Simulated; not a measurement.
System: Pb2Au, a cell derived from the structure in space group 140 by a strain and random displacements, 6 atoms in the cell.

```yaml
crystal:
  lattice:
    - [-0.06865, -0.07368, 5.62319]
    - [-3.67846, 3.61282, 2.80834]
    - [-3.69199, -3.70003, 2.90376]
  atoms:
    - { symbol: Pb, position: [0.22138, 0.25965, 0.93425] }
    - { symbol: Pb, position: [0.41800, 0.57285, 0.23972] }
    - { symbol: Pb, position: [0.91312, 0.25717, 0.57163] }
    - { symbol: Pb, position: [0.73131, 0.93786, 0.24541] }
    - { symbol: Au, position: [0.31625, 0.75939, 0.75471] }
    - { symbol: Au, position: [0.78034, 0.76916, 0.76647] }
```
Lattice in Å, positions in fractions of it.

All numbers below come from PBE, plane waves, PAW datasets (generated soft set 1).

Cutoff 420 eV; k-mesh 3×2×2 Γ-centred; Fermi–Dirac smearing of 0.15 eV; no spin polarisation; no spin–orbit coupling.

As given, the pressure is 5.59 GPa.

| atom | Fx (eV/Å) | Fy (eV/Å) | Fz (eV/Å) |
| --- | --- | --- | --- |
| Pb1 | -0.004 | 0.335 | 0.008 |
| Pb2 | -0.614 | -0.378 | -0.146 |
| Pb3 | -0.086 | -0.116 | -0.095 |
| Pb4 | 0.072 | -0.199 | -0.048 |
| Au5 | 0.309 | -0.130 | -0.975 |
| Au6 | 0.324 | 0.487 | 1.257 |

Problem. The cell is scaled to 98 % of its volume at fixed fractional coordinates. What happens?

Solution. The pressure goes up by 1.83 GPa to 7.42 GPa, a clamped-ion bulk modulus of about 90 GPa at this volume, and the free energy changes by +20.3 meV/atom.

```tsv
atom	Fx (eV/Å)	Fy (eV/Å)	Fz (eV/Å)
Pb1	-0.047	0.328	-0.003
Pb2	-0.633	-0.450	-0.157
Pb3	-0.055	-0.086	-0.092
Pb4	0.036	-0.186	-0.051
Au5	0.339	-0.120	-1.071
Au6	0.360	0.515	1.375
```

The stress includes the program's correction for the finite plane-wave basis.

The k-mesh is coarse, so these values belong to this mesh and can lie far from the converged ones. Spin–orbit coupling is left out, which matters for 6p elements such as Tl, Pb and Bi.
